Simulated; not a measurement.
**K2Te: short molecular dynamics**

One table from this session's results is given with a row withheld; the runs are named, their logs left out.

Method: DFT PBEsol, scalar-relativistic, plane waves, PAW.

## The system as given

It takes space group Fm-3m (No. 225, cubic). The conventional cell has a = 8.152 Å, b = 8.152 Å, c = 8.152 Å, α = 90.00°, β = 90.00°, γ = 90.00°. K (site symmetry -43m) is surrounded by 4 Te at 3.53 Å. Around Te (site symmetry m-3m) lie 8 K at 3.53 Å.

As a file:

```cif
data_structure
_symmetry_space_group_name_H-M 'Fm-3m'
_symmetry_Int_Tables_number 225
_cell_length_a 8.1520
_cell_length_b 8.1520
_cell_length_c 8.1520
_cell_angle_alpha 90.000
_cell_angle_beta 90.000
_cell_angle_gamma 90.000
_cell_volume 541.74
loop_
_atom_site_label
_atom_site_type_symbol
_atom_site_symmetry_multiplicity
_atom_site_Wyckoff_symbol
_atom_site_fract_x
_atom_site_fract_y
_atom_site_fract_z
_atom_site_occupancy
K1 K 8 c 0.25000 0.25000 0.25000 1
Te1 Te 4 a 0.00000 0.00000 0.00000 1
```

The cell is taken as given, not relaxed at this level.

Set-up of the first run:

Contents of input.yaml:

```yaml
crystal:
  lattice:
    - [4.076, -8.152, -4.076]
    - [8.152, -4.076, 4.076]
    - [-4.076, -8.152, 4.076]
  atoms:
    - { symbol: K, position: [0.5416666667, 0.6666666667, 0.375] }
    - { symbol: K, position: [0.375, 0.0, 0.875] }
    - { symbol: K, position: [0.2083333333, 0.3333333333, 0.375] }
    - { symbol: K, position: [0.0416666667, 0.6666666667, 0.875] }
    - { symbol: K, position: [0.875, 0.0, 0.375] }
    - { symbol: K, position: [0.7083333333, 0.3333333333, 0.875] }
    - { symbol: K, position: [0.9583333333, 0.3333333333, 0.125] }
    - { symbol: K, position: [0.7916666667, 0.6666666667, 0.625] }
    - { symbol: K, position: [0.625, 1.0, 0.125] }
    - { symbol: K, position: [0.4583333333, 0.3333333333, 0.625] }
    - { symbol: K, position: [0.2916666667, 0.6666666667, 0.125] }
    - { symbol: K, position: [0.125, 0.0, 0.625] }
    - { symbol: Te, position: [0.8333333333, 0.3333333333, 0.5] }
    - { symbol: Te, position: [0.6666666667, 0.6666666667, 0.0] }
    - { symbol: Te, position: [0.5, 0.0, 0.5] }
    - { symbol: Te, position: [0.3333333333, 0.3333333333, 0.0] }
    - { symbol: Te, position: [0.1666666667, 0.6666666667, 0.5] }
    - { symbol: Te, position: [0.0, 0.0, 0.0] }
  symmetry: { detect: false }
basis:
  ecutwfc: 420
kpoints:
  mp_grid: { grid: [1, 1, 1], shift: [0.0, 0.0, 0.0] }
hamiltonian:
  xc: pbesol
scf:
  occupations: { method: gaussian, width: 0.1 }
output:
  forces: true
  stress: true
  eigenvalues: true
```

Launch:

```bash
> dft run input.yaml --threads 4 --pin off --max-ram 5120MiB --backend cpu --events-out ev --progress --plain --runs-dir out
```

Steps of the session up to this table: The perfect supercell on the trajectory's mesh; Dynamics at 200 K.

One table of the session follows, with a row left open; its other results are not shown here.

Pair distribution functions g(r) over the second half, up to half the cell's height:

```
r (Å)  K-Te  K-K
 3.15   0.0  0.0
 3.25   0.0  0.0
 3.35   5.3  0.0
 3.45   9.7  0.0
 3.55  11.8  0.0
 3.65   5.2  0.0
 3.75   1.6  0.0
 3.85     ?    ?
 3.95   0.2  4.7
 4.05   0.0  5.7
```

Q: Estimate the row for r (Å) = 3.85 from the others.

Worked estimate for «K-Te». A straight line through the neighbours (3.75, 1.6) and (3.95, 0.2) gives 1.6 + (0.2 − 1.6) × (3.85 − 3.75) / (3.95 − 3.75) = 0.9; a parabola fitted to 4 rows on both sides gives 0.3.

The run gave: K-Te: 0.8; K-K: 1.5. In «K-Te» the line misses by +0.1 and the parabola by -0.5.

Limits of these values: Warnings in the runs' records: stress scf threshold loose, symmetry auto disabled.

Wall time of the runs with 18 atoms in the input, where recorded: PBEsol single point, 1.5 s; PBEsol dynamics run, 68 s. They ran on 4 threads of Intel Xeon 6975P-C (Granite Rapids). Each time covers all that its run computed. The hosts were shared, so the times are rough. The program was a development build.
